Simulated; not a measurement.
# In2SbAs under changes of volume

One of the cells (33.024 Å³/atom); the others are scaled copies at fixed shape and fractional positions:

```
CELL_PARAMETERS angstrom
2.26983 1.31049 7.40137
-2.26983 1.31049 7.40137
0.00000 -2.62098 7.40137
ATOMIC_POSITIONS crystal
Sb 0.62469 0.62469 0.62469
In 0.49513 0.49513 0.49513
In 0.00491 0.00491 0.00491
As 0.12526 0.12526 0.12526
```

The cell comes from a database or a generator and needn't be the stable form of this composition.

| Item | Value |
| --- | --- |
| Program | unnamed code |
| Functional | PBEsol |
| Potentials or basis | built-in PAW |
| Cutoff | 420 eV (not typed: the program's choice for these potentials) |
| k mesh | 7 × 7 × 7 |
| Occupations | fermi-dirac, width 0.05 eV |
| Spin | no spin polarisation |

```csv
volume (Å³/atom),energy over the lowest point (meV/atom),pressure (GPa),largest force (eV/Å)
31.043,0.10,0.5,0.077
31.703,0.00,-0.5,0.051
32.364,3.85,-1.4,0.028
33.024,11.21,-2.2,0.027
33.685,?,?,?
34.345,34.83,-3.5,0.041
35.006,50.41,-4.0,0.058
```

What does the run at 33.685 Å³/atom give?

Energy over the lowest point 21.66 meV/atom; pressure -2.9 GPa; largest force 0.030 eV/Å.

Worked out: A Birch-Murnaghan fit of order 3 (a polynomial in V^(-2/3)) to the other rows has its minimum at 31.39 Å³/atom with B0 = V·E''(V) = 48 GPa and B' = 4.9 at fixed shape and positions, which overstates the stiffness. It gives 21.67 meV/atom at 33.685 Å³/atom, against the run's 21.66, and -dE/dV = -2.9 GPa, against -2.9.

Energies are extrapolated to zero smearing.

Caveats: the PAW data sets come from PBE, with cores solved anew for the run's functional, which leaves a small shift of forces and pressure.

Timing: 7 timed runs behind this (PBEsol single point; inputs of 4 atoms) took 13 to 18 s of wall time each (median 14 s), on one thread of Intel Xeon at 2.3 GHz. Launch command: `dft run input.yaml --threads 1 --pin off --max-ram 3584MiB --backend cpu --events-out ev --progress --plain --runs-dir out`. The hosts were shared, so the times are rough. The program was a development build.
